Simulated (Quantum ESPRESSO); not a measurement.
WN2:

```xyz
3
Lattice="2.9164 0.0000 0.0000 -1.4582 2.5257 0.0000 0.0000 0.0000 3.9011" Properties=species:S:1:pos:R:3 pbc="T T T"
W     1.4582    0.8419    1.9506
N     0.0000    0.0000    0.7090
N     0.0000    0.0000    3.1921
```

The cell comes from a database or a generator and needn't be the stable form of this composition.

```yaml
Program: Quantum ESPRESSO 7.5
Task: phonons
Functional: PBE
Potentials_or_basis: PseudoDojo 0.4.1 SR PBE standard
Cutoff: 1143 eV
Density_cutoff: 4572 eV
k_mesh: 6 × 6 × 4, shifted
Occupations: fermi-dirac, width 0.05 eV
Spin: no spin polarisation
Target_pressure: 80 GPa
Mixing_beta: 0.5
Most_SCF_iterations: 120
SCF_threshold: 6e-10 Ry
```

The cell and the atoms were relaxed first at 80 GPa, to 8.20 Å³/atom (a = 2.736 Å, b = 2.736 Å, c = 3.797 Å, α = 90.00°, β = 90.00°, γ = 120.00°), and the response was taken there.

The first run showed a gap, so the response started from a second, tighter run with fixed occupations.

**Question.** What is the highest optical frequency at the zone centre, leaving out the macroscopic field of polar modes?

**Answer.** 1387 cm⁻¹, a mode of symmetry A'1 (Raman).

Optical modes at Γ, degenerate ones joined, polar ones without the macroscopic field:
```csv
cm⁻¹,components,symmetry,active in,"IR intensity, summed ((D/Å)²/amu)"
667,2,E',IR and Raman,0.89
679,2,E'',Raman,0.00
885,1,A''2,IR,0.01
1387,1,A'1,Raman,0.00
```

Caveat: the cell is more than 3 GPa from zero pressure, which shifts response properties.

The PBE phonon run behind this took 5.4 min of wall time on one thread of Intel Xeon Platinum 8259CL (Skylake/Cascade Lake). The host was shared, so the time is rough.
